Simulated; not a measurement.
TiNi: energy against volume and a worked fit

Symmetry: Pm-3m, No. 221, cubic system. The conventional cell has a = 2.988 Å, b = 2.988 Å, c = 2.988 Å, α = 90.00°, β = 90.00°, γ = 90.00°. Around Ni (site symmetry m-3m) lie 8 Ti at 2.59 Å. Around Ti (site symmetry m-3m) lie 8 Ni at 2.59 Å.

The cell comes from a database or a generator and needn't be the stable form of this composition.

The cell was scaled at fixed shape and fractions and run with an electronic-structure code, all-electron LAPW, scalar-relativistic; LDA, k mesh 9 × 9 × 9 on the cell of 2 atoms, fermi-dirac occupations of 0.05 eV, collinear spin, ferromagnetic start, no spin-orbit coupling. Energies are those that the program minimises, any entropy of the smearing included. For a metal such a mesh isn't converged to the digits shown. The moments vanished.

```tsv
V (Å³/atom)	energy over the lowest row (meV/atom)
12.5392	0.00
12.8060	?
13.0727	6.38
13.3395	18.37
13.6063	35.42
13.8731	57.01
14.1399	82.63
```

Task: Fit the third-order Birch-Murnaghan form, give V0, B0 and B′, and predict the energy left open.

Result: With y = (V0/V)^(2/3), E = E0 + (9 V0 B0/16) [(y - 1)³ B′ + (y - 1)² (6 - 4y)]. Least squares through the rows shown give V0 = 12.6701 Å³/atom, E0 = -0.82 meV, B0 = 190.4 GPa (1 eV/Å³ = 160.218 GPa) and B′ = 4.30, with a largest miss of 0.02 meV. At V = 12.8060 the form with these constants gives 0.03 meV; the run gave 0.03 meV an atom.

The fitted minimum at 12.6701 Å³/atom lies well below the 13.3395 Å³/atom of the supplied cell, which sits 18.37 meV/atom up the expanded side. This contraction is in the direction expected from LDA overbinding, and the smaller volume probably also raises the fitted bulk modulus of 190.4 GPa. The stiffness itself reflects Ti-Ni d-d hybridisation, which fills bonding states and resists a uniform change of volume, while Pauli repulsion steepens the curve under compression. The same hybridisation broadens the Ni d states and leaves them largely filled, which suggests why no ferromagnetic moment survives.

The close agreement at the omitted volume supports the interpolation near the minimum but hardly tests B′, since the cubic term is tiny there. With only one row on the compressed side, B′ rests mostly on the expanded branch. Resistance to uniform compression also says nothing about the soft shear and shuffle modes through which B2 TiNi transforms to martensite on cooling.

Timing: a run of the LDA equation of state behind this (2 atoms in its input) took 50 s of wall time on 2 threads of Intel Xeon 6975P-C (Granite Rapids). The host was shared with other jobs. The program was a development build.
